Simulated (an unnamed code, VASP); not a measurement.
## BaO: VASP beside the unnamed code

File INCAR:

```
  PREC = Accurate
  ENCUT = 520
  EDIFF = 1E-6
  ISMEAR = 0
  SIGMA = 0.1
  LREAL = False
  LASPH = True
  NELM = 100
  ALGO = Normal
  ISIF = 2
  LWAVE = False
  LCHARG = False
  GGA = PS
  NBANDS = 24
```

File KPOINTS:

```
regular mesh
0
Gamma
  6 6 4
```

The input POSCAR:

```
BaO
1.0
    4.3611560494      0.0000000000      0.0000000000
   -2.1805780247      3.7768719287      0.0000000000
    0.0000000000      0.0000000000      6.6055760000
Ba O
2 2
Direct
    0.6666666700      0.3333333300      0.4899690000
    0.3333333300      0.6666666700      0.9899690000
    0.6666666700      0.3333333300      0.8850310000
    0.3333333300      0.6666666700      0.3850310000
```

Input for the unnamed code:

```yaml
crystal:
  lattice:
    - [4.3611560494, 0.0, 0.0]
    - [-2.1805780247, 3.7768719287, 0.0]
    - [0.0, 0.0, 6.605576]
  atoms:
    - { symbol: Ba, position: [0.66666667, 0.33333333, 0.489969] }
    - { symbol: Ba, position: [0.33333333, 0.66666667, 0.989969] }
    - { symbol: O, position: [0.66666667, 0.33333333, 0.885031] }
    - { symbol: O, position: [0.33333333, 0.66666667, 0.385031] }
basis:
  ecutwfc: 420
kpoints:
  mp_grid: { grid: [6, 6, 4] }
hamiltonian:
  xc: pbesol
scf:
  occupations: { method: gaussian, width: 0.1 }
output:
  forces: true
  stress: true
  eigenvalues: true
```

The cell comes from a database or a generator and needn't be the stable form of this composition.

Alike in both runs: task single point; functional PBEsol; k mesh 6 × 6 × 4; occupations gaussian, width 0.1 eV; no spin polarisation.

|  | VASP | unnamed code |
| --- | --- | --- |
| version | VASP 6.6.1 | unnamed code |
| potentials or method | VASP PAW PBE potentials, release 64 (Ba_sv, O) | scalar-relativistic, plane waves, PAW |
| plane-wave cutoff (eV) | 520 | 420 |
| valence electrons in the cell | 32 | 32 |

|  | VASP | unnamed code | unnamed code less VASP |
| --- | --- | --- | --- |
| gap on the k mesh at the Fermi level (eV) | 2.01 | 1.99 | -0.012 |
| least direct gap on the mesh (eV) | 2.42 | 2.41 | -0.004 |
| pressure (GPa) | -2.3 | -3.6 | -1.27 |
| rms of the force components (eV/Å) | 0.003 | 0.013 | +0.0101 |

Atom by atom the forces differ by 0.010 eV/Å (rms over components).

Caveats: the PAW data sets were made with another functional, which shifts forces and pressure a little (VASP); spin-orbit coupling is left out, which moves the levels of the heavy elements. A k mesh can miss the band edges. As with any semilocal functional, this PBEsol gap is likely too small.

How long it took:

|  | VASP | unnamed code |
| --- | --- | --- |
| wall time | not given | 2.6 s |
| run on | 1 core | 4 threads |
| processor | Intel Xeon Platinum 8488C (Sapphire Rapids) | Arm Neoverse N1 |
| launch command | `mpirun -np 1 vasp_std > vasp.out` | `dft run input.yaml --threads 4 --pin off --max-ram 5120MiB --backend cpu --events-out ev --progress --plain --runs-dir out` |

Each run was timed once on a host shared with other jobs, which can slow it. A time includes anything else that the run computed. The unnamed code was a development build. These times show the scale of the cost.
